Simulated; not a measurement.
# What a change of settings does to a run on GdSe

Structure from Materials Project entry mp-510404 (possibly hypothetical), not relaxed further. The listed cell was then made from it by scaling, straining or moving an atom.

First run: DFT, r2SCAN, PAW with the program's default frozen-core files, scalar-relativistic.

Command: `dft run input.yaml --threads 1 --pin off --max-ram 3072MiB --backend cpu --events-out ev --progress --plain --runs-dir out` The run took 40 s on 1 thread of AMD EPYC 9R45 96-Core Processor (Zen 5), with other jobs on the host, peak memory 0.89 GiB.

```yaml
crystal:
  lattice:
    - [0.0, 2.926228581, 2.8824450693]
    - [2.926228581, 0.0, 2.8824450693]
    - [2.926228581, 2.926228581, 0.0]
  atoms:
    - { symbol: Gd, position: [0.0, 0.0, 0.0], spin: 7.0 }
    - { symbol: Se, position: [0.5, 0.5, 0.5] }
magnetization:
  spin_polarized: true
kpoints:
  mp_grid: { grid: [12, 12, 12] }
scf:
  occupations: { method: fermi_dirac, width: 0.05 }
hamiltonian:
  xc: r2scan
  pseudopotentials: { kind: paw }
output:
  forces: true
  stress: true
  eigenvalues: true
  efg: { contact_densities: true }
  write_density: true
  write_potential: true
  elf: true
  volumetric_format: npy
```

Result: converged; pressure 0.02 GPa; moment 7.07 μB; 17 SCF iterations.

Where the f shell is localised, expect the real compound to differ from this run without U.

No spin–orbit coupling, which matters for the heavy atoms here.

The input is then changed:

```diff
@@ -12,5 +12,5 @@
   mp_grid: { grid: [12, 12, 12] }
 scf:
-  occupations: { method: fermi_dirac, width: 0.05 }
+  occupations: { method: fermi_dirac, width: 0.2 }
 hamiltonian:
   xc: r2scan
```

Problem. What does the second run give?

Solution. It converged; energy at zero smearing +3.6 meV/atom from the first run; pressure 0.74 GPa; moment 7.05 μB; 18 SCF iterations.

The results part of its log:

```
SCF 1 converged in 18 iterations: F = -14828.461573 eV  dr2 = 4.02e-8
  greatest PAW one-centre occupation: 1.000 electrons in one spin orbital (limit 2), on the Se atom at site 1 (counted from 0), in its partial waves of l = 2
this state was not tested for a lower state beside it, because the mixer in use, unlike msr1, does not test its closes by its own steps (another_mixer; see scf.mixing.algorithm and scf.lower_state_search)
SCF converged after 18 iterations
Magnetization: 7.0526 μB (20.5263 up, 13.4737 down)
Absolute magnetization: 7.1400 μB (∫|ρ↑−ρ↓|, with the PAW one-centre terms)
Spin contamination: 0.0552 ħ² per cell (⟨S²⟩ above its minimum at these occupations)
Per-site moments (μB) at R_I (Å): [(6.95479736228605, 1.18900859108625), (-0.04198716314493704, 1.18900859108625)]
Free energy (F): -14828.461573 eV
Harris-Foulkes:  -14828.461573 eV  (|F-HF|=1.81e-8)
Internal energy: -14828.272285 eV  (E = F + TS)
E sigma→0 (E₀):  -14828.366929 eV
Entropy (-TS):   -0.189287 eV (-94.644 meV/atom)
Fermi energy:    14.174056 eV
--- Per-component energies (eV) ---
  E_band       = -351.682777
  E_kinetic    = 523.085551
  E_local      = -4211.129039  (includes V_loc(G=0)·N_el)
  E_nonlocal   = -306.242124
  E_hartree    = 1951.453832
  E_xc         = -325.238927
  E_vxc        = -389.982588  (∫ρ·V_xc dr)
  E_paw        = -8395.090588  (= ΣΔE_a)
  E_vpaw       = 109.584228  (= ΣTr[D̂ρ^β])
  E_aug_tail   = -0.000210  (compensation charges beyond the density's cutoff)
  E_vtau       = 20.083083  (kinetic-family band-sum trace: ∫τ·v_τ [+ j·A + Jᵃ·Aᵃ] dr)
  E_ewald      = -4063.685335
  E_core_change = -1.425445  (= ΣΔE_core)
  E_smearing   = -0.189287  (= −TS)
  E_closure    = -0.000000  (closes the sum)
  Σ components = -14828.461573   (vs F -14828.461573, Δ=0.00e0)
--- Forces (eV/Å), atoms counted from 1 ---
  atom   1  Gd    -0.00000000     0.00000000    -0.00000000
  atom   2  Se     0.00000000    -0.00000000     0.00000000
  max |Σ_I F_I| component: 9.86e-31 eV/Å
--- Stress (GPa, compression-positive) ---
       -0.218609       0.000000       0.000000
        0.000000      -0.218609       0.000000
        0.000000       0.000000       2.655114
  P = ⅓ Tr σ = 0.7393 GPa (7.393 kbar)
--- PAW observables at the nuclei: V_zz in 10²¹ V/m², potentials from the cell's mean, atoms counted from 1 ---
  atom   1  Gd V_zz =    -2.916609   η = 0.0000   by run symmetry: allowed
            electrostatic potential = -11777.328110 V   contact ρ = 3980545.535263 e/Å³   contact ρ_s (e/Å³): all electrons +24.632272, valence +105.098511
  atom   2  Se V_zz =    -1.412064   η = 0.0000   by run symmetry: allowed
            electrostatic potential = -4715.726546 V   contact ρ = 262645.071335 e/Å³   contact ρ_s (e/Å³): all electrons -1.047792, valence -0.877528
--- Band table (eV; the first three rows and the last of 326) ---
  k-point 0 ↑: bands = ["-35.7318", "-35.7287", "-35.7218", "-35.7189", "-35.7189", "-33.5947", "-10.3534", "-10.3526", "-10.3526", "-1.5501", "8.0391", "8.0391", "8.0395", "8.2197", "8.2713", "8.2713", "8.2732", "11.1441", "11.1441", "11.1954", "13.7880", "13.7880", "13.9216", "14.6422", "14.6612", "15.1146", "20.9566", "26.6688", "26.9067", "26.9067", "28.7891"]
  k-point 1 ↑: bands = ["-35.7318", "-35.7287", "-35.7218", "-35.7189", "-35.7189", "-33.5938", "-10.3742", "-10.3540", "-10.3540", "-1.4846", "8.0264", "8.0451", "8.0454", "8.2218", "8.2676", "8.2684", "8.2723", "10.7020", "10.8938", "10.9260", "13.9254", "13.9346", "14.0455", "14.9945", "15.0355", "15.5508", "21.2339", "25.8769", "26.3504", "26.4032", "28.6112"]
  k-point 2 ↑: bands = ["-35.7318", "-35.7287", "-35.7218", "-35.7188", "-35.7188", "-33.5916", "-10.4317", "-10.3579", "-10.3566", "-1.3021", "7.9811", "8.0641", "8.0643", "8.2274", "8.2578", "8.2584", "8.2726", "9.8118", "10.3669", "10.3885", "14.1434", "14.3009", "14.3666", "15.8831", "15.9578", "16.5936", "21.8910", "24.5331", "25.1792", "25.2158", "28.2335"]
  k-point 162 ↓: bands = ["-35.7412", "-35.7390", "-35.7315", "-35.7281", "-35.7281", "-29.9251", "-8.0697", "-7.8864", "-7.8864", "-1.0186", "9.0344", "10.1038", "10.1038", "12.4900", "15.1279", "15.1552", "15.2071", "15.2071", "15.2538", "15.4586", "15.4586", "16.8907", "17.6554", "18.7300", "18.7300", "18.9284", "22.5031", "26.3288", "26.3288", "26.5356", "26.5356"]
```
